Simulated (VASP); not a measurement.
# SnSb (Stistaite): single point with RPBE

Crystal: SnSb (Stistaite).

```
CELL_PARAMETERS angstrom
2.15341 1.24327 3.57375
-2.15341 1.24327 3.57375
0.00000 -2.48655 3.57375
ATOMIC_POSITIONS crystal
Sb 0.50000 0.50000 0.50000
Sn 0.00000 0.00000 0.00000
```

```yaml
Program: VASP 6.6.1
Task: single point
Functional: RPBE
Potentials_or_basis: VASP PAW PBE potentials, release 64 (Sb, Sn)
Cutoff: 500 eV
k_mesh: 8 × 8 × 8
Occupations: gaussian, width 0.1 eV
Spin: no spin polarisation
Further_INCAR_settings: ALGO = Normal; EDIFF = 1e-06
```

| Property | Result |
| --- | --- |
| Pressure | 3.1 GPa |
| Band gap on the k mesh | none (metal or under the smearing width) |

Stress tensor (GPa, compression positive):
```
3.37 0.00 0.00
0.00 3.37 0.00
0.00 0.00 2.51
```

Levels at points of the mesh, in eV from the Fermi level:
```csv
k point,band 2,band 3,band 4,band 5,band 6,band 7,band 8
"(0.00, 0.00, 0.00)",-2.23,-0.85,-0.66,-0.66,4.66,4.66,4.73
"(0.50, 0.00, 0.00)",-7.96,-0.19,-0.12,0.92,1.01,1.35,1.68
"(0.50, 0.50, 0.00)",-5.41,-5.09,-2.90,-2.77,2.61,6.93,6.98
"(0.50, 0.50, 0.50)",-8.03,-0.05,-0.05,1.08,1.08,1.49,1.84
```

Run time: 21 s on 1 thread of Intel(R) Xeon(R) Platinum 8559C (Emerald Rapids) (shared host), peak memory 0.19 GiB.

Caveat: the PAW data sets were made with another functional, which shifts forces and pressure a little. Spin-orbit coupling is left out, which matters for the levels of Sb.
